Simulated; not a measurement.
AgPt:

```
Pt Ag
1.0
     2.78305    0.00000    0.00000
    -1.39152    2.41019    0.00000
     0.00000    0.00000    4.79511
Pt Ag
1 1
Cartesian
  1.3915 0.8034 0.0000
  0.0000 0.0000 2.3976
```

The cell comes from a database or a generator and needn't be the stable form of this composition.

Program: an electronic-structure code. Alike in all runs: potentials or basis built-in PAW; no spin polarisation; cell as given; k mesh 6 × 6 × 3; cutoff (eV) 420; smearing fermi-dirac 0.05 eV; the mesh is coarse, so values aren't converged.

Task: Order these runs on this cell by their pressure, lowest first.
A. level HSE06; points for each segment of the path 4
B. level PBEsol0
C. level B3LYP

Result: B (-6.3 GPa), A (-0.3 GPa), C (9.7 GPa).

Caveats: all runs use coarse meshes; the PAW data sets come from PBE, with cores solved anew for the run's functional, which leaves a small shift of forces and pressure; the thresholds are loose for stress.

Time and hardware: 3 timed runs behind this (inputs of 2 atoms) took 7.8 to 94 s of wall time each, on 2 threads of AMD EPYC 7R13 (Zen 3) or Arm Neoverse V1, plus one NVIDIA H100 GPU for one of the runs. The hosts were shared with other jobs. The program was a development build.
